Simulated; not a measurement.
# 17O NMR of the central transition in PbSO3

Cell: a computed structure from the Materials Project (it need not be an observed phase).

```cif
data_PbSO3
_symmetry_space_group_name_H-M 'Pnma'
_symmetry_Int_Tables_number 62
_cell_length_a 8.0540
_cell_length_b 5.5703
_cell_length_c 6.9071
_cell_angle_alpha 90.000
_cell_angle_beta 90.000
_cell_angle_gamma 90.000
loop_
_atom_site_label
_atom_site_type_symbol
_atom_site_symmetry_multiplicity
_atom_site_Wyckoff_symbol
_atom_site_fract_x
_atom_site_fract_y
_atom_site_fract_z
Pb Pb 4 c 0.6835 0.2500 0.3584
S S 4 c 0.9651 0.7500 0.3512
O9 O 8 d 0.0623 0.0303 0.7842
O17 O 4 c 0.3122 0.7500 0.0160
```

One atom of each set is listed.

Method: Kohn–Sham DFT, r2SCAN, plane waves and PAW, scalar-relativistic, 500 eV cutoff, Γ-centred 3×5×4 k-points, Fermi–Dirac smearing 0.02 eV.

17O has I = 5/2 and Q = -25.58 mb (Pyykkö 2018); at 35.2 T its Larmor frequency is ν₀ = 203.3 MHz. Only the quadrupole interaction is simulated: positions count from each site's isotropic chemical shift, and J coupling is left out, as are shift anisotropy and dipolar coupling, which fast spinning averages.

Task: Simulate the second-order pattern (fast magic-angle spinning, Gaussian broadening 0.1 kHz) of site O17 (1 S at 1.54 Å; also 3 Pb at 2.59–3.10 Å).

Result: The calculation gives C_Q = -7.66 MHz and η = 0.04, so ν_Q = 1.15 MHz and the centre of gravity lies at -8.52 ppm (-1.73 kHz).

```tsv
offset (kHz)	height
-4.484	0
-4.305	3
-4.126	5
-3.947	5
-3.767	5
-3.588	6
-3.409	6
-3.230	6
-3.051	6
-2.872	9
-2.693	74
-2.514	58
-2.334	44
-2.155	39
-1.976	37
-1.797	36
-1.618	36
-1.439	38
-1.260	41
-1.081	46
-0.901	58
-0.722	100
-0.543	39
-0.364	0
```

At O17 V_zz points along its bond to S (within 2°).

The largest force is 0.5 eV/Å, so the atoms aren't at the calculated equilibrium and relaxing them would move these values.

The run behind this (20 atoms in its input) took 1.9 min on one thread of Intel Xeon Platinum 8488C (Sapphire Rapids). Command: `dft run input.yaml --threads 1 --pin off --max-ram 2560MiB --backend cpu --events-out ev --progress --plain --runs-dir out`. The host was shared, so the time is rough. The program was a development build.
